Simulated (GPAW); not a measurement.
SnAs:

```xyz
2
Lattice="0.0000 2.8405 2.8405 2.8405 0.0000 2.8405 2.8405 2.8405 0.0000" Properties=species:S:1:pos:R:3 pbc="T T T"
Sn    0.0000    0.0000    0.0000
As    2.8405    2.8405    2.8405
```

Base run:

| Quantity | Value |
| --- | --- |
| Program | GPAW 26.7.0 |
| Functional | PBE |
| Potentials or basis | GPAW PAW data sets (gpaw-data 1.2.1) |
| Cutoff | 600 eV |
| Basis | pw |
| k mesh | 8 × 8 × 8 |
| Occupations | gaussian, width 0.019 eV |
| Spin | no spin polarisation |

Its results: pressure 4.6 GPa.

Question: The run is repeated on the same cell with these changes: functional from PBE to r2SCAN; occupations from gaussian, width 0.019 eV to fermi-dirac, width 0.05 eV. What comes out?

Answer: Pressure 2.8 GPa.

Caveats: the PAW data sets were made with another functional, which shifts forces and pressure a little (some runs).

Wall time of the runs with 2 atoms in the input: PBE single point, 17 s; r2SCAN band structure, 3.3 min. They ran on one thread of Arm Neoverse V1. The times give a sense of scale, and aren't a controlled comparison. The hosts were shared with other jobs.
